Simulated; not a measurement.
The calculation used DFT PBE, scalar-relativistic, plane waves, PAW. All cells share a 420 eV cutoff and Γ-centred k meshes spaced at most about 0.3 Å⁻¹ (about 0.25 or finer for metals, 2π included). No spin polarisation.

All energies are static (0 K, no zero-point motion).

Two forms of V2N were relaxed alike.

A.

```yaml
crystal:
  lattice:
    - [1.42784, 0.82437, 4.52299]
    - [-1.42784, 0.82437, 4.52299]
    - [0.00000, -1.64873, 4.52299]
  atoms:
    - { symbol: V, position: [0.24942, 0.24942, 0.24942] }
    - { symbol: V, position: [0.75058, 0.75058, 0.75058] }
    - { symbol: N, position: [0.50000, 0.50000, 0.50000] }
```

B.

```yaml
crystal:
  lattice:
    - [2.88185, 0.00000, 0.00000]
    - [-1.44092, 2.49575, 0.00000]
    - [0.00000, 0.00000, 4.42192]
  atoms:
    - { symbol: V, position: [0.66667, 0.33333, 0.24929] }
    - { symbol: V, position: [0.33333, 0.66667, 0.75071] }
    - { symbol: N, position: [0.00000, 0.00000, 0.00000] }
```

Task: Which is lower in energy, and by how much?

Result: B is lower, by 82 meV/atom. A has the anti-cadmium chloride type, space group R-3m (No. 166), 10.6 Å³/atom and no gap on its mesh; B has the anti-cadmium iodide type, space group P-3m1 (No. 164), 10.6 Å³/atom and no gap. Counting N atoms around V (those within 1.25 times the shortest such distance or 1.15 times the sum of covalent radii), A and B both have V 3. Origin: A, invented; B, invented, then shaken at random and relaxed again. Shaken at random and relaxed again, A falls into B, 82 meV/atom lower, so it is a saddle point or a shallow minimum. The lowest form computed isn't among them: it has space group P-31m (No. 162), 10.5 Å³/atom, is reached from a Materials Project cell and lies 64 meV/atom below the best shown.

A magnetic state wasn't ruled out in cells without spin, among them P-3m1. Cells without such a test can be saddle points. Some structure types and database cells were kept out of the candidates from the start, so a known form may be missing.

B lies 82 meV/atom below A although volume and the V-N count are the same, so the preference comes from how the layers are stacked. In both forms N fills every other sheet of octahedral holes, between close-packed V layers that are cubic in A and hexagonal in B. The empty sheets are hardly wider than the filled ones, which points to metallic V-V bonding across them rather than a van der Waals gap. Nitrogen draws electrons from the V d states, and the lower d-band filling probably favours the hexagonal metal stacking.

Neither layered form is the ground state. The lower P-31m form has the space group of the known ordered V2N, where N is spread over all the interlayer sheets of a hexagonal metal lattice. This relieves the crowding of N in fully occupied sheets, a likely reason for its advantage of 64 meV/atom over B. The comparison orders arrangements at one composition and doesn't show stability against separation into other vanadium nitrides or the metal.
